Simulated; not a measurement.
# CuO (P1): further runs

The runs below take CuO through relaxation of cell and atoms, single point, with LDA+U, PBEsol+D3(BJ), BLYP+D3(BJ), PBE.

All numbers are computed with an electronic-structure code; they aren't measurements. Logs are shortened: lines on timing, memory, paths and dates and some standing lists are left out, and cuts for length are marked.

**1. The crystal as given**

The typed cell holds 2 atoms: a = 2.993 Å, b = 2.993 Å, c = 2.993 Å, α = 60.00°, β = 60.00°, γ = 60.00°.

The cell comes from a database or a generator and needn't be the stable form of this composition.

**2. Relaxation of cell and atoms, LDA+U**

The input, input.yaml:

```yaml
crystal:
  lattice:
    - [0.0, 2.11656, 2.11656]
    - [2.11656, 0.0, 2.11656]
    - [2.11656, 2.11656, 0.0]
  atoms:
    - { symbol: Cu, position: [0.02949772, 0.02810087, 0.90802599] }
    - { symbol: O, position: [0.47050228, 0.47189913, 0.59197401] }
hamiltonian:
  xc: lda
  pseudopotentials: { kind: paw }
  hubbard: { sites: [{ species: Cu, l: d, u_eff: 5.3 }] }
kpoints:
  mp_grid: { grid: [11, 11, 11] }
scf:
  occupations: { method: fermi_dirac, width: 0.05 }
output:
  forces: true
  stress: true
  eigenvalues: true
relax:
  f_tol: 0.01
  max_steps: 40
  cell: { stress_tol: 0.05 }
```

Potentials or basis: built-in PAW.

Run with:

```
$ dft run input.yaml --threads 2 --pin off --max-ram 5632MiB --backend cpu --events-out ev --progress --plain --runs-dir out
```

The program printed:

```text
Warning: RAYON_NUM_THREADS=2 ignored (pool sized by the plan → 2); use --threads N
Cu: projections on atomic orbitals take those of the free atom [Ne] 3s2 3p6 3d10 4s1, of charge +0.00 (hamiltonian.pseudopotentials.projection_atoms); the dataset's partial waves leave at most 2.0e-6 of an orbital's norm unspanned inside its sphere
O: projections on atomic orbitals take those of the free atom [He] 2s2 2p4, of charge +0.00 (hamiltonian.pseudopotentials.projection_atoms); the dataset's partial waves leave at most 1.9e-8 of an orbital's norm unspanned inside its sphere
Engine: dft, aarch64-unknown-linux-gnu
Pseudopotentials: kind: paw
Pseudopotential: Cu, paw, valence charge 19, recommended cutoff 420 eV (normal), Cu.paw
Pseudopotential: O, paw, valence charge 6, recommended cutoff 420 eV (normal), O.paw
Functional definition: SPW92
  exchange = slater_x
  correlation = pw_c
Crystal: 2 atoms, lattice volume = 18.964 Å³
Basis set: ecut = 420 eV, 339 PW (Γ)
Bands: 17, of which v1, the nominal top of the filled ones, is band 13 counted from 1 (12 counted from 0)
Symmetry: 1 space group operations
Space group: P1 (ITA 1), of the structure as read, at distance tolerance 2.7e-5 Å
k-points: 666 of 1331 (time reversal used)
Non-local potential: Cu, projectors of the file, l = 0: 3, l = 1: 2, l = 2: 3, l = 3: 1
Non-local potential: O, projectors of the file, l = 0: 2, l = 1: 2, l = 2: 1
PAW form: soft (Blöchl's): semilocal exchange-correlation on the pseudo side does not see the compensation charge
PAW frozen core: Cu, regenerated for the run's functional, and the local potential with it (the file was generated under x = pbe(κ = 0.804, μ = 0.2195149727645171), c = pbe(β = 0.06672455060314922))
PAW frozen core: O, regenerated for the run's functional, and the local potential with it (the file was generated under x = pbe(κ = 0.804, μ = 0.2195149727645171), c = pbe(β = 0.06672455060314922))
PAW one-centre angular grid: Cu, 590 points (default); XC on 64 Gauss nodes
PAW one-centre angular grid: O, 110 points (default); XC on 64 Gauss nodes
Initial density: superposition of atomic densities (chi_scale 0.1, normalization cell, long waves kept (reshape's long-wave potential 0.00 eV rms))
Initial wavefunctions: pseudopotential atomic-orbital guess
Functional: x = slater, c = lda
SCF iter   1: F=—  HF=-7107.799184 eV  |F-HF|=—  |Δ(HF+E_count)|=         —  Δρ=9.11e-2  dr2=1.12e0  ethr=3.10e-3  ⟨swp⟩=5.3  Hψ=49261  notcnv=0
preconditioner: auto → none  [metal: Δε(μ)=0.003 eV  Ē_g=16.358 eV  σ=0.050 eV  W_gap=0.01  n_scr=8 (ndim 8)  ℏωp=35.2 eV  f_vac=0.000  D(μ)=2.64/eV (n_scr^D=50)  sad-step TF]
SCF iter   2: F=—  HF=-7107.746412 eV  |F-HF|=—  |Δ(HF+E_count)|=   5.28e-2  Δρ=6.74e-2  dr2=3.95e-1  ethr=3.10e-3  ⟨swp⟩=2.2  Hψ=23429  notcnv=0
SCF iter   3: F=—  HF=-7107.703942 eV  |F-HF|=—  |Δ(HF+E_count)|=   4.25e-2  Δρ=1.74e-2  dr2=1.27e-2  ethr=1.58e-3  ⟨swp⟩=2.1  Hψ=23541  notcnv=0
SCF iter   4: F=—  HF=-7107.760589 eV  |F-HF|=—  |Δ(HF+E_count)|=   5.66e-2  Δρ=1.82e-2  dr2=2.98e-2  ethr=5.09e-5  ⟨swp⟩=2.1  Hψ=20448  notcnv=0
SCF iter   5: F=—  HF=-7107.763401 eV  |F-HF|=—  |Δ(HF+E_count)|=   2.81e-3  Δρ=3.19e-3  dr2=8.43e-4  ethr=5.09e-5  ⟨swp⟩=2.0  Hψ=25397  notcnv=0
SCF iter   6: F=—  HF=-7107.763122 eV  |F-HF|=—  |Δ(HF+E_count)|=   2.79e-4  Δρ=3.54e-4  dr2=1.20e-5  ethr=3.37e-6  ⟨swp⟩=2.0  Hψ=18712  notcnv=0
SCF iter   7: F=—  HF=-7107.763124 eV  |F-HF|=—  |Δ(HF+E_count)|=   1.48e-6  Δρ=4.84e-5  dr2=2.63e-7  ethr=4.79e-8  ⟨swp⟩=2.0  Hψ=15902  notcnv=0
SCF iter   8: F=-7107.763124 eV  HF=-7107.763124 eV  |F-HF|=7.18e-9  |Δ(HF+E_count)|=   1.73e-7  Δρ=9.06e-6  dr2=1.09e-8  ethr=4.00e-10  ⟨swp⟩=4.8  Hψ=47193  notcnv=0
SCF 1 converged in 8 iterations: F = -7107.763124 eV  dr2 = 1.09e-8
relax step   1: F+E_penalty+E_count = -7107.76312395 eV  Δ(F+E_penalty+E_count) = +0.000e0 eV  max|allowed force component| = 6.249e-1 eV/Å  Δτ_max = 0.0000 Å  P = +4.416 GPa  Ω = 18.964 Å³  (8 SCF iters, dr2 threshold 1.00e-7 eV, accepted)
Crystal: 2 atoms, lattice volume = 18.816 Å³
Initial density: handed on by an earlier stage of this run
Initial wavefunctions: those handed on with the density
iter 1 solved again at ethr=1.54e-5 eV; its pass at ethr=3.10e-3 eV (dr2=3.86e-3 eV) is discarded
SCF iter   1: F=—  HF=-7107.807081 eV  |F-HF|=—  |Δ(HF+E_count)|=         —  Δρ=6.76e-3  dr2=3.82e-3  ethr=1.54e-5  ⟨swp⟩=1.1  Hψ=67139  notcnv=0
preconditioner: auto → none  [metal: Δε(μ)=0.001 eV  Ē_g=15.891 eV  σ=0.050 eV  W_gap=0.00  n_scr=8 (ndim 8)  ℏωp=35.3 eV  f_vac=0.000  D(μ)=2.58/eV (n_scr^D=44)]
SCF iter   2: F=—  HF=-7107.807534 eV  |F-HF|=—  |Δ(HF+E_count)|=   4.53e-4  Δρ=6.92e-3  dr2=6.39e-3  ethr=1.53e-5  ⟨swp⟩=2.0  Hψ=19926  notcnv=0
SCF iter   3: F=—  HF=-7107.806318 eV  |F-HF|=—  |Δ(HF+E_count)|=   1.22e-3  Δρ=2.15e-3  dr2=1.82e-4  ethr=1.53e-5  ⟨swp⟩=2.0  Hψ=16770  notcnv=0
SCF iter   4: F=—  HF=-7107.806312 eV  |F-HF|=—  |Δ(HF+E_count)|=   5.72e-6  Δρ=6.23e-4  dr2=1.50e-5  ethr=7.26e-7  ⟨swp⟩=2.5  Hψ=17760  notcnv=0
SCF iter   5: F=—  HF=-7107.806313 eV  |F-HF|=—  |Δ(HF+E_count)|=   1.14e-6  Δρ=1.60e-4  dr2=9.95e-7  ethr=6.01e-8  ⟨swp⟩=2.1  Hψ=16290  notcnv=0
SCF iter   6: F=-7107.806314 eV  HF=-7107.806314 eV  |F-HF|=4.48e-9  |Δ(HF+E_count)|=   6.32e-7  Δρ=1.73e-5  dr2=1.37e-8  ethr=8.00e-10  ⟨swp⟩=5.3  Hψ=50901  notcnv=0
SCF 2 converged in 6 iterations: F = -7107.806314 eV  dr2 = 1.37e-8
relax step   2: F+E_penalty+E_count = -7107.80631358 eV  Δ(F+E_penalty+E_count) = -4.319e-2 eV  max|allowed force component| = 7.002e-1 eV/Å  Δτ_max = 0.0147 Å  P = +3.269 GPa  Ω = 18.816 Å³  energy of the carried Pulay correction = +9.084e-4 eV  (6 SCF iters, dr2 threshold 2.00e-7 eV, accepted)
Crystal: 2 atoms, lattice volume = 18.632 Å³
[... 77 lines left out ...]
SCF iter   5: F=—  HF=-7108.213824 eV  |F-HF|=—  |Δ(HF+E_count)|=   9.35e-7  Δρ=1.23e-5  dr2=6.93e-9  ethr=3.29e-10  ⟨swp⟩=2.1  Hψ=16188  notcnv=0
SCF iter   6: F=—  HF=-7108.213824 eV  |F-HF|=—  |Δ(HF+E_count)|=   1.43e-9  Δρ=1.03e-6  dr2=7.01e-11  ethr=2.77e-11  ⟨swp⟩=2.0  Hψ=16792  notcnv=0
SCF iter   7: F=-7108.213824 eV  HF=-7108.213824 eV  |F-HF|=2.73e-12  |Δ(HF+E_count)|=  9.09e-12  Δρ=2.18e-7  dr2=3.84e-12  ethr=1.00e-12  ⟨swp⟩=5.0  Hψ=46262  notcnv=0
SCF 9 converged in 7 iterations: F = -7108.213824 eV  dr2 = 3.84e-12
relax step   9: F+E_penalty+E_count = -7108.21382386 eV  Δ(F+E_penalty+E_count) = +6.047e-3 eV  max|allowed force component| = 1.712e-4 eV/Å  Δτ_max = 0.0000 Å  P = -0.403 GPa  Ω = 17.786 Å³  stress off target by 4.19e-1 GPa  SCF on the basis re-selected at this cell (its energy is not comparable with the rows above)  (7 SCF iters)
basis re-selected at this cell: Δ(F+E_penalty+E_count) = +6.047e-3 eV, ΔP = -0.401 GPa vs the last step (what re-selecting the basis moved, of the pressure what is left beyond the Pulay correction that the steps carried, after the strain that the cell walked since its last selection, with what the two solves' SCF thresholds leave and, on support functions, any second-order correction that the steps lacked; it is no measure of the basis error at this ecutwfc). The dense FFT grid was sized anew with the basis: this SCF ran on 20×20×20 points, the steps before it on 24×24×24, so part of this shift can come from that change (see relax.cell in the input reference). This SCF's stress stands 4.19e-1 GPa from its target on what of the cell is left free (relax.cell.stress_tol is 5.00e-2 GPa) and its largest allowed force component is 1.71e-4 eV/Å (relax.f_tol is 1.00e-2 eV/Å): not within both, so this SCF does not close the relaxation
Crystal: 2 atoms, lattice volume = 17.754 Å³
iter 1 solved again at ethr=5.27e-8 eV; its pass at ethr=3.10e-3 eV (dr2=1.32e-5 eV) is discarded
SCF iter   1: F=—  HF=-7108.214093 eV  |F-HF|=—  |Δ(HF+E_count)|=         —  Δρ=3.22e-4  dr2=1.35e-5  ethr=5.27e-8  ⟨swp⟩=2.2  Hψ=61062  notcnv=0
preconditioner: auto → none  [metal: Δε(μ)=0.051 eV  Ē_g=16.281 eV  σ=0.050 eV  W_gap=0.24  n_scr=8 (ndim 8)  ℏωp=36.3 eV  f_vac=0.000  D(μ)=1.32/eV (n_scr^D=14)]
SCF iter   2: F=—  HF=-7108.214096 eV  |F-HF|=—  |Δ(HF+E_count)|=   2.60e-6  Δρ=4.29e-4  dr2=2.55e-5  ethr=5.27e-8  ⟨swp⟩=2.0  Hψ=17003  notcnv=0
SCF iter   3: F=—  HF=-7108.214090 eV  |F-HF|=—  |Δ(HF+E_count)|=   5.17e-6  Δρ=6.28e-5  dr2=2.75e-7  ethr=5.27e-8  ⟨swp⟩=2.0  Hψ=15300  notcnv=0
SCF iter   4: F=-7108.214090 eV  HF=-7108.214090 eV  |F-HF|=1.33e-8  |Δ(HF+E_count)|=   1.14e-8  Δρ=1.99e-5  dr2=1.75e-8  ethr=8.00e-10  ⟨swp⟩=5.0  Hψ=47034  notcnv=0
SCF 10 converged in 4 iterations: F = -7108.214090 eV  dr2 = 1.75e-8
relax step  10: F+E_penalty+E_count = -7108.21409036 eV  Δ(F+E_penalty+E_count) = -2.665e-4 eV  max|allowed force component| = 3.256e-5 eV/Å  Δτ_max = 0.0000 Å  P = -0.006 GPa  Ω = 17.754 Å³  energy of the carried Pulay correction = +2.249e-4 eV  (4 SCF iters, dr2 threshold 2.00e-7 eV, accepted)
iter 1 solved again at ethr=2.64e-9 eV; its pass at ethr=3.10e-3 eV (dr2=6.59e-7 eV) is discarded
SCF iter   1: F=—  HF=-7108.213696 eV  |F-HF|=—  |Δ(HF+E_count)|=         —  Δρ=3.66e-5  dr2=4.60e-8  ethr=2.64e-9  ⟨swp⟩=3.3  Hψ=84327  notcnv=0
SCF iter   2: F=—  HF=-7108.213696 eV  |F-HF|=—  |Δ(HF+E_count)|=   9.27e-9  Δρ=2.42e-5  dr2=5.44e-8  ethr=1.84e-10  ⟨swp⟩=2.0  Hψ=17017  notcnv=0
SCF iter   3: F=—  HF=-7108.213696 eV  |F-HF|=—  |Δ(HF+E_count)|=   1.44e-8  Δρ=2.87e-5  dr2=9.65e-8  ethr=1.84e-10  ⟨swp⟩=2.3  Hψ=17633  notcnv=0
SCF iter   4: F=—  HF=-7108.213696 eV  |F-HF|=—  |Δ(HF+E_count)|=   1.66e-8  Δρ=1.60e-6  dr2=2.15e-10  ethr=1.84e-10  ⟨swp⟩=2.1  Hψ=16002  notcnv=0
SCF iter   5: F=—  HF=-7108.213696 eV  |F-HF|=—  |Δ(HF+E_count)|=  8.46e-11  Δρ=1.73e-6  dr2=2.41e-10  ethr=1.00e-12  ⟨swp⟩=2.0  Hψ=19250  notcnv=0
SCF iter   6: F=-7108.213696 eV  HF=-7108.213696 eV  |F-HF|=1.82e-12  |Δ(HF+E_count)|=  4.91e-11  Δρ=2.05e-7  dr2=2.12e-12  ethr=1.00e-12  ⟨swp⟩=4.1  Hψ=52134  notcnv=0
SCF 11 converged in 6 iterations: F = -7108.213696 eV  dr2 = 2.12e-12
relax step  11: F+E_penalty+E_count = -7108.21369617 eV  Δ(F+E_penalty+E_count) = +3.942e-4 eV  max|allowed force component| = 3.294e-5 eV/Å  Δτ_max = 0.0000 Å  P = -0.017 GPa  Ω = 17.754 Å³  stress off target by 2.16e-2 GPa  SCF on the basis re-selected at this cell (its energy is not comparable with the rows above)  (6 SCF iters)
basis re-selected at this cell: Δ(F+E_penalty+E_count) = +3.942e-4 eV, ΔP = -0.012 GPa vs the last step (what re-selecting the basis moved, of the pressure what is left beyond the Pulay correction that the steps carried, after the strain that the cell walked since its last selection, with what the two solves' SCF thresholds leave and, on support functions, any second-order correction that the steps lacked; it is no measure of the basis error at this ecutwfc). This SCF's stress stands 2.16e-2 GPa from its target on what of the cell is left free (relax.cell.stress_tol is 5.00e-2 GPa) and its largest allowed force component is 3.29e-5 eV/Å (relax.f_tol is 1.00e-2 eV/Å): within both
SCF converged after 6 iterations
Free energy (F): -7108.213696 eV
Harris-Foulkes:  -7108.213696 eV  (|F-HF|=1.82e-12)
Internal energy: -7108.202606 eV  (E = F + TS)
E sigma→0 (E₀):  -7108.208151 eV
Entropy (-TS):   -0.011090 eV (-5.545 meV/atom)
Fermi energy:    13.235155 eV
--- Per-component energies (eV) ---
  E_band       = -386.311837
  E_kinetic    = 472.663593
  E_local      = -4483.985168  (includes V_loc(G=0)·N_el)
  E_nonlocal   = 454.261039
  E_hartree    = 1950.388677
  E_xc         = -160.168182
  E_vxc        = -206.908987  (∫ρ·V_xc dr)
  E_hubbard    = 1.051882  (on-site DFT+U / exact-exchange correction)
  E_vhub       = -23.222269  (the Hubbard potential's part of the band-sum identity)
  E_paw        = -1746.356141  (= ΣΔE_a)
  E_vpaw       = -499.900074  (= ΣTr[D̂ρ^β])
  E_aug_tail   = 0.002603  (compensation charges beyond the density's cutoff)
  E_ewald      = -3596.607490
  E_core_change = 0.546582  (= ΣΔE_core)
  E_smearing   = -0.011090  (= −TS)
  E_closure    = -0.000000  (closes the sum)
  Σ components = -7108.213696   (vs F -7108.213696, Δ=0.00e0)
--- Forces (eV/Å), atoms counted from 1 ---
  atom   1  Cu    -0.00003294    -0.00002329    -0.00000658
  atom   2  O      0.00003294     0.00002329     0.00000658
  max |Σ_I F_I| component: 7.81e-9 eV/Å
--- Stress (GPa, compression-positive) ---
       -0.018605       0.003724      -0.001951
        0.003724      -0.016865      -0.001552
       -0.001951      -0.001552      -0.016045
  P = ⅓ Tr σ = -0.0172 GPa (-0.172 kbar)
--- Band table (eV; the first three rows and the last of 666) ---
  k-point 0: bands = ["-96.6848", "-54.5237", "-54.5236", "-54.5234", "-6.0582", "9.2817", "9.2820", "9.2822", "10.1281", "10.1284", "11.2048", "11.2048", "11.2055", "15.7981", "32.3281", "33.1716", "33.1725"]
  k-point 1: bands = ["-96.6846", "-54.5254", "-54.5239", "-54.5238", "-5.9565", "9.0460", "9.2449", "9.2453", "9.7537", "9.7538", "10.8833", "11.7046", "11.7047", "16.3786", "30.2831", "32.7941", "32.7954"]
  k-point 2: bands = ["-96.6845", "-54.5305", "-54.5246", "-54.5245", "-5.6712", "8.1901", "8.8059", "8.8062", "9.6453", "9.6454", "10.5942", "12.4964", "12.4966", "17.5840", "27.8835", "31.5196", "31.5213"]
  k-point 665: bands = ["-96.6853", "-54.5462", "-54.5282", "-54.5272", "-4.5341", "5.3923", "7.5847", "7.6319", "10.0996", "10.1104", "10.9963", "13.7233", "14.0579", "20.3323", "23.9141", "27.3727", "28.2628"]
Occupation matrices written to <dir>
--- Relaxed structure (9 steps of the walk, 8 accepted, 2 SCFs on fresh bases) ---
  F+E_penalty+E_count = -7108.21369617 eV   max|allowed force component| = 3.294e-5 eV/Å   (the final SCF, on the basis selected at the relaxed cell)
  cell:  # Å, volume = 17.7536 Å³
    - [-4.2045749492961897e-5, 2.070569991479242, 2.070521766674315]
    - [2.070675475528, -5.1413912326083905e-5, 2.070531134837148]
    - [2.0705420315584044, 2.0704459156724795, 8.203005726959117e-5]
  atoms:
    - { symbol: Cu, position: [-5.0807147331181614e-8, 2.6703836368572196e-7, 1.0000008162400742] }
    - { symbol: O, position: [0.5000000508071474, 0.49999973296163636, 0.4999991837599256] }
```

Wall time 3 min (2 threads of Arm Neoverse V1, shared host); peak memory 0.63 GiB.

Results:

* Free energy: -7108.2137 eV
* Relaxed volume: 8.88 Å³/atom
* Relaxed cell: a = 2.928 Å, b = 2.928 Å, c = 2.928 Å, α = 60.00°, β = 60.00°, γ = 60.00°
* Space group after relaxing (to 0.05 Å): Fm-3m (No. 225)
* Energy gained by relaxing: 225.3 meV/atom
* Ionic steps: 10
* Pressure after relaxing: 0.0 GPa
* Band gap on the k mesh: none (metal or under the smearing width)

Step by step:
| step | energy change (eV) | largest force (eV/Å) | volume (Å³) |
| --- | --- | --- | --- |
| 1 | 0.0000 | 0.9467 | 18.96 |
| 2 | -0.0432 | 1.1023 | 18.82 |
| 3 | -0.0955 | 1.2824 | 18.63 |
| 4 | -0.4188 | 0.3853 | 17.69 |
| 5 | -0.4542 | 0.0068 | 17.92 |
| 6 | -0.4564 | 0.0146 | 17.81 |
| 7 | -0.4567 | 0.0002 | 17.79 |
| 8 | -0.4507 | 0.0002 | 17.79 |
| 9 | -0.4510 | 0.0000 | 17.75 |
| 10 | -0.4506 | 0.0000 | 17.75 |

Final structure:
```xyz
2
Lattice="0.0000 2.0706 2.0705 2.0707 -0.0001 2.0705 2.0705 2.0704 0.0001" Properties=species:S:1:pos:R:3 pbc="T T T"
Cu    2.0705    2.0704    0.0001
O     2.0706    2.0705    2.0706
```

Levels at points of the mesh, in eV from the Fermi level:
| k point | band 9 | band 10 | band 11 | band 12 | band 13 | band 14 | band 15 | band 16 | band 17 |
| --- | --- | --- | --- | --- | --- | --- | --- | --- | --- |
| (0.00, 0.00, 0.00) | -3.11 | -3.11 | -2.03 | -2.03 | -2.03 | 2.56 | 19.09 | 19.94 | 19.94 |

Eigenvalues of the final occupation matrices:
```
  site  spin  trace               eigenvalues
site 1     1   4.78  0.89 0.89 1.00 1.00 1.00
```

Caveat: the electronic state changed during the relaxation; the plane-wave basis is chosen anew once the cell has moved, so the energies of steps on either side of that aren't comparable; the pressure holds a Pulay correction of +1.1 GPa for the finite cutoff; an odd number of electrons without spin polarisation forces a metal; a magnetic or distorted state may lie lower; the run has no spin polarisation; U without spin polarisation on a metal has little footing; the PAW data sets come from PBE, with cores solved anew for the run's functional, which leaves a small shift of forces and pressure.

(Continued in part 2 of 3.)
